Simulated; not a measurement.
**PdRh: the effect of functional**

The system is PdRh.

```xyz
2
Lattice="1.3606 0.7855 4.4345 -1.3606 0.7855 4.4345 0.0000 -1.5711 4.4345" Properties=species:S:1:pos:R:3 pbc="T T T"
Pd    0.0000    0.0000    0.0000
Rh    0.0000    0.0000    6.6517
```

The cell comes from a database or a generator and needn't be the stable form of this composition.

The cell isn't the ideal one: volume scaled by 0.96.

Alike in all runs:

```yaml
Program: an electronic-structure code
Task: single point
Potentials_or_basis: all-electron LAPW, scalar-relativistic
Cutoff: 273 eV (chosen from the basis error)
Basis_error_allowed: 0.001 eV/atom
k_mesh: 11 × 11 × 11
Occupations: fermi-dirac, width 0.05 eV
Spin: no spin polarisation
```

One run gave: pressure -3.3 GPa. Which functional did it use?
A. PBEsol
B. r2SCAN
C. LDA

A.

```tsv
functional	pressure (GPa)
LDA	-9.3
PBEsol	-3.3
r2SCAN	1.4
```

Wall-clock times with 2 atoms in the input: LDA single point, 93 s; PBEsol single point, 94 s; r2SCAN single point, 1.9 min. They ran on one thread of Arm Neoverse N1. This isn't a like-for-like benchmark. The hosts were shared with other jobs. The program was a development build.
